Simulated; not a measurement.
# Al2Ru: tests of the settings

An exercise on one series of results from a longer session: the logs are not shown, and one member is left open.

Method: DFT PBEsol, scalar-relativistic, plane waves, PAW for the base; runs at other levels say so in their headings and inputs.

1 further run of the same task is left out (set aside as unsound or not needed). Runs told in other sessions of the task aren't counted.

### The starting structure

Symmetry: I4/mmm, No. 139, tetragonal system. The conventional cell has a = 3.121 Å, b = 3.121 Å, c = 8.444 Å, α = 90.00°, β = 90.00°, γ = 90.00°. Al (site symmetry 4mm) has 5 Ru at 2.58 to 2.88 Å and 5 Al at 2.69 Å in its first shell of neighbours. Ru (site symmetry 4/mmm) has 10 Al at 2.58 to 2.88 Å in its first shell of neighbours.

Structure file:

```cif
data_structure
_symmetry_space_group_name_H-M 'I4/mmm'
_symmetry_Int_Tables_number 139
_cell_length_a 3.1208
_cell_length_b 3.1208
_cell_length_c 8.4436
_cell_angle_alpha 90.000
_cell_angle_beta 90.000
_cell_angle_gamma 90.000
_cell_volume 82.24
loop_
_atom_site_label
_atom_site_type_symbol
_atom_site_symmetry_multiplicity
_atom_site_Wyckoff_symbol
_atom_site_fract_x
_atom_site_fract_y
_atom_site_fract_z
_atom_site_occupancy
Al1 Al 4 e 0.50000 0.50000 0.15920 1
Ru1 Ru 2 a 0.00000 0.00000 0.00000 1
```

The structure comes from the Materials Project (structure only); it is used as listed.

### The base input

Input file input.yaml:

```yaml
crystal:
  lattice:
    - [-1.56042162, 1.56042162, 4.22180559]
    - [1.56042162, -1.56042162, 4.22180559]
    - [1.56042162, 1.56042162, -4.22180559]
  atoms:
    - { symbol: Al, position: [0.65920219, 0.65920219, 0.0] }
    - { symbol: Al, position: [0.34079781, 0.34079781, 0.0] }
    - { symbol: Ru, position: [0.0, 0.0, 0.0] }
basis:
  ecutwfc: 420
kpoints:
  mp_grid: { grid: [18, 18, 18] }
hamiltonian:
  xc: pbesol
scf:
  occupations: { method: gaussian, width: 0.1 }
output:
  forces: true
  stress: true
  eigenvalues: true
  populations: true
  write_density: true
  write_potential: true
  elf: true
  volumetric_format: npy
```

It was run beforehand and gave: -2289.1907 eV/atom at zero smearing, pressure -0.43 GPa, largest force 0.049 eV/Å, no gap on the mesh, in 6 SCF cycles and 19 s.

The first run:

Input file input.yaml:

```yaml
crystal:
  lattice:
    - [-1.56042162, 1.56042162, 4.22180559]
    - [1.56042162, -1.56042162, 4.22180559]
    - [1.56042162, 1.56042162, -4.22180559]
  atoms:
    - { symbol: Al, position: [0.65920219, 0.65920219, 0.0] }
    - { symbol: Al, position: [0.34079781, 0.34079781, 0.0] }
    - { symbol: Ru, position: [0.0, 0.0, 0.0] }
basis:
  ecutwfc: 420
kpoints:
  mp_grid: { grid: [18, 18, 18] }
hamiltonian:
  xc: lda
scf:
  occupations: { method: gaussian, width: 0.1 }
output:
  forces: true
  stress: true
  eigenvalues: true
relax:
  adjacent_minimum: "off"
  f_tol: 0.01
  max_steps: 60
  cell: { stress_tol: 0.05 }
```

Command:

```console
$ dft run input.yaml --threads 1 --pin off --max-ram 2560MiB --backend cpu --events-out ev --progress --plain --runs-dir out
```

Among the steps run: Relaxation, functional: LDA; Relaxing with functional PBEsol; Relaxation, functional: PBE; Relaxation, functional: r2SCAN.

One table of the session follows, with a row left open; its other results are not shown here.

It belongs to the step «The sweep of the functional of a full relaxation side by side». 

```
functional  a (Å)  c (Å)  volume (Å³/atom)
       LDA      ?      ?                 ?
    PBEsol  3.121  8.423             13.68
       PBE  3.150  8.474             14.01
    r2SCAN  3.122  8.445             13.72
```

Estimate the missing values for LDA.

**Answer.** a (Å): 3.099; c (Å): 8.352; volume (Å³/atom): 13.37. In the column «a (Å)» it is the lowest.

Wall time of the runs with 3 atoms in the input, where recorded: PBEsol single point, 21 s; PBEsol cell relaxation, 54 s; PBE cell relaxation, 65 s; LDA cell relaxation, 66 s; r2SCAN cell relaxation, 2 min. They ran on one thread of Arm Neoverse V2. Each time covers all that its run computed. The hosts were shared, so the times are rough. The program was a development build.
